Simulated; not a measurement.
ZnNi: energy along a strain

ZnNi, P4/mmm, a = 2.754 Å, c = 3.214 Å (as given, not relaxed at this level: -7.9 GPa). The structure is a COD entry; whether it is the stable form wasn't checked. The program: r2SCAN, PAW, 500 eV, Γ-centred 18×18×14 mesh on 2 atoms, Gaussian smearing 0.15 eV; no spin polarisation. Cell vectors (Å): 2.754 0.000 0.000; 0.000 2.754 0.000; 0.000 0.000 3.214. The cell is strained by x per cent times the pattern (0 0 0 0 1 0) in the order xx yy zz yz xz xy (engineering shears), with fractional coordinates held. y is the free energy over the start, V0 = 12.190 Å³/atom. Symmetry makes y even in x. Points with a strain past 8.5 % were computed too (2) and aren't used here.

| x (%) | y (meV/atom) |
| --- | --- |
| -5.00 | 9.37 |
| 0.00 | 0.00 |
| 2.50 | 2.35 |
| 3.75 | 5.28 |
| 6.25 | 14.63 |
| 7.50 | ? |

Task: Fit y = c2 x² + c4 x⁴ to the other rows, get the stiffness along the pattern, and predict the missing energy.

Result: Least squares on the rows shown. y = 0.37576 x² − 3.2439×10⁻⁵ x⁴. The clamped-ion stiffness p·C·p = 2 × 3.758 eV × 160.2 / 12.190 Å³ = 99 GPa, which is C55 in these axes (second derivative at the start, which stands under stress). At x = 7.50 the fit asked for gives 21.03 meV/atom. The run gave 21.03 meV/atom, the same to the digits shown.

Timing: 8 of the runs behind this (r2SCAN single point; inputs of 2 atoms) took 39 s to 2.4 min of wall time each (median 1.9 min), on one thread of Arm Neoverse V1. Launch command: `dft run input.yaml --threads 1 --pin off --max-ram 2560MiB --backend cpu --events-out ev --progress --plain --runs-dir out`. The hosts were shared, and the program was a development build.
